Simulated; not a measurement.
The system is In2Au.

```
Au In
1.0
     0.00000    3.25100    3.25100
     3.25100    0.00000    3.25100
     3.25100    3.25100    0.00000
Au In
1 2
Direct
  0.00000 0.00000 0.00000
  0.75000 0.75000 0.75000
  0.25000 0.25000 0.25000
```

| Item | Value |
| --- | --- |
| Program | unnamed code |
| Task | relaxation of cell and atoms |
| Functional | RPBE |
| Dispersion | D4 |
| Potentials or basis | built-in PAW |
| Cutoff | 420 eV (not typed: the program's choice for these potentials) |
| k mesh | 7 × 7 × 7 |
| Occupations | fermi-dirac, width 0.05 eV |
| Spin | no spin polarisation |

At the start: volume 22.91 Å³/atom.

Question: Where does the relaxation end?

Answer: It ends after 5 steps and the volume is 24.02 Å³/atom (+4.9 %); space group Fm-3m (No. 225, to 0.05 Å).

The path:
```tsv
step	energy change (eV)	largest force (eV/Å)	volume (Å³)
1	0.0000	0.0000	68.72
2	-0.0210	0.0000	73.66
3	-0.0274	0.0000	72.17
4	-0.0275	0.0000	72.07
5	-0.0288	0.0000	72.07
```

Final structure:
```
Au In
1.0
     0.00000    3.30307    3.30307
     3.30307    0.00000    3.30307
     3.30307    3.30307    0.00000
Au In
1 2
Cartesian
  0.0000 0.0000 0.0000
  4.9546 4.9546 4.9546
  1.6515 1.6515 1.6515
```

Caveat: the plane-wave basis is chosen anew once the cell has moved, so the energies of steps on either side of that aren't comparable; pairwise dispersion overbinds metals, which lowers pressure and volume; the PAW data sets come from PBE, with cores solved anew for the run's functional, which leaves a small shift of forces and pressure.

Timing: the RPBE+D4 cell relaxation behind this (3 atoms in its input) took 3.6 s of wall time on 2 threads of Intel Xeon Platinum 8488C (Sapphire Rapids), with a peak memory of 0.45 GiB. Launch command: `dft run input.yaml --threads 2 --pin off --max-ram 5632MiB --backend cpu --events-out ev --progress --plain --runs-dir out`. The host was shared with other jobs. The program was a development build.
